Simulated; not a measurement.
CsFe2As2: the effect of functional

The system is CsFe2As2.

```xyz
5
Lattice="-1.8358 1.8358 8.0064 1.8358 -1.8358 8.0064 1.8358 1.8358 -8.0064" Properties=species:S:1:pos:R:3 pbc="T T T"
Cs    0.0000    0.0000    0.0000
As    0.0000    0.0000    5.5143
As    0.0000    0.0000   10.4986
Fe    1.8358    0.0000    4.0032
Fe    0.0000    1.8358    4.0032
```

The cell is a database's computed one.

Alike in all runs:

| Quantity | Value |
| --- | --- |
| Program | unnamed code |
| Task | band structure |
| Potentials or basis | built-in PAW |
| Cutoff | 420 eV (not typed: the program's choice for these potentials) |
| k mesh | 7 × 7 × 7 |
| Occupations | fermi-dirac, width 0.05 eV |
| Spin | collinear spin, ferromagnetic start |
| Starting moments | [0.0, 0.0, 0.0, 3.0, 3.0] μB |

| functional | pressure (GPa) | moment (μB) | largest force (eV/Å) |
| --- | --- | --- | --- |
| LDA | -7.3 | 1.80 | 1.39 |
| PBEsol | -4.3 | 2.02 | 0.92 |
| RPBE | ? | ? | ? |

Task: What does the run with functional RPBE give?

Result: Pressure 2.5 GPa; moment 2.15 μB; largest force 0.31 eV/Å.

Caveats: only a ferromagnetic start was run, and an antiferromagnetic order may lie lower in energy; the PAW data sets come from PBE, with cores solved anew for the run's functional, which leaves a small shift of forces and pressure; forces of over 1 eV/Å show positions far from the minimum, so gaps and moduli don't describe the material at rest (some runs).

Runs at the PBE level aren't shown here.

Wall times with 5 atoms in the input: PBEsol band structure, 34 s; RPBE band structure, 40 s; LDA band structure, 54 s. They ran on 2 threads of Arm Neoverse V2. Launch command: `dft run input.yaml --threads 2 --pin off --max-ram 5632MiB --backend cpu --events-out ev --progress --plain --runs-dir out`. The times give a sense of scale, and aren't a controlled comparison. The hosts were shared with other jobs. The program was a development build.
